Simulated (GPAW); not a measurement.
MoP:

```
CELL_PARAMETERS angstrom
3.22300 0.00000 0.00000
-1.61150 2.79120 0.00000
0.00000 0.00000 3.19100
ATOMIC_POSITIONS crystal
Mo 0.00000 0.00000 0.00000
P 0.33333 0.66667 0.50000
```

```yaml
Program: GPAW 26.7.0
Task: relaxation of cell and atoms
Functional: revPBE
Dispersion: D3(BJ)
Potentials_or_basis: the program's PAW data sets (release 1.2.1) made for this functional
Cutoff: 600 eV
Basis: pw
k_mesh: 10 × 10 × 8
Occupations: fermi-dirac, width 0.05 eV
Spin: no spin polarisation
```

At the start: pressure -8.6 GPa; volume 14.35 Å³/atom.

Where does the relaxation end?

Over 5 steps the energy falls by 15.1 meV/atom and the volume is 13.81 Å³/atom (-3.8 %); space group P-6m2 (No. 187, to 0.05 Å).

Step by step:
| step | energy change (eV) | largest force (eV/Å) | pressure (GPa) | volume (Å³) |
| --- | --- | --- | --- | --- |
| 1 | 0.0000 | 0.0000 | -8.63 | 28.71 |
| 2 | -0.0201 | 0.0000 | -5.01 | 28.23 |
| 3 | -0.0296 | 0.0000 | 0.24 | 27.61 |
| 4 | -0.0299 | 0.0000 | 0.06 | 27.63 |
| 5 | -0.0303 | 0.0000 | -0.11 | 27.62 |

Final structure:
```cif
data_structure
_symmetry_space_group_name_H-M 'P 1'
_symmetry_Int_Tables_number 1
_cell_length_a 3.1744
_cell_length_b 3.1744
_cell_length_c 3.1653
_cell_angle_alpha 90.000
_cell_angle_beta 90.000
_cell_angle_gamma 120.000
_cell_volume 27.62
loop_
_atom_site_label
_atom_site_type_symbol
_atom_site_fract_x
_atom_site_fract_y
_atom_site_fract_z
_atom_site_occupancy
Mo1 Mo 0.00000 0.00000 0.00000 1
P1 P 0.33333 0.66667 0.50000 1
```

Caveat: the real-space grid changes only in steps as the cell moves; pairwise dispersion overbinds metals, which lowers pressure and volume.

The revPBE+D3(BJ) cell relaxation behind this (2 atoms in its input) needed 1.8 min of wall time on one thread of Arm Neoverse V1. The host was shared with other jobs, which can slow a run.
